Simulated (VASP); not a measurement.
BPO4, 18 atoms in the cell. Symmetry: P3_121, No. 152, trigonal system. The conventional cell has a = 4.461 Å, b = 4.461 Å, c = 9.912 Å, α = 90.00°, β = 90.00°, γ = 120.00°. B (site symmetry 2) has 4 O at 1.46 Å as nearest neighbours. P (site symmetry 2) has 4 O at 1.52 Å as nearest neighbours. Around O (site symmetry 1) lie 1 B at 1.46 Å and 1 P at 1.52 Å. O (site symmetry 1) is surrounded by 1 B at 1.46 Å and 1 P at 1.52 Å. Measurements of this composition are mostly on another form, of space group No. 82.

```yaml
Program: VASP 6.6.1
Task: electric field gradients
Functional: r2SCAN
Potentials_or_basis: VASP PAW PBE potentials, release 64 (B, P, O)
Cutoff: 520 eV
k_mesh: 5 × 5 × 2
Occupations: fermi-dirac, width 0.02 eV
Spin: no spin polarisation
Dipole_correction: no
Further_INCAR_settings: LREAL = Auto; ALGO = Normal; EDIFF = 1e-08; NBANDS = 63
```

Potentials or basis: VASP PAW PBE potentials, release 64 (B, P, O).

The run is started by

```console
$ cat potpaw_PBE.64/B/POTCAR potpaw_PBE.64/P/POTCAR potpaw_PBE.64/O/POTCAR > POTCAR
$ cp INCAR.step1 INCAR
$ mpirun -np 1 vasp_std > vasp.out
$ cp INCAR.step2 INCAR
$ mpirun -np 1 vasp_std > vasp.out
```

Hardware: 1 thread of Intel(R) Xeon(R) Platinum 8488C (Sapphire Rapids), with other jobs on the host.

Estimate the wall time of this run.

Run time: 7.3 min on 1 thread of Intel(R) Xeon(R) Platinum 8488C (Sapphire Rapids) (shared host), peak memory 0.35 GiB. Counts: scf iterations 14, k points 10.
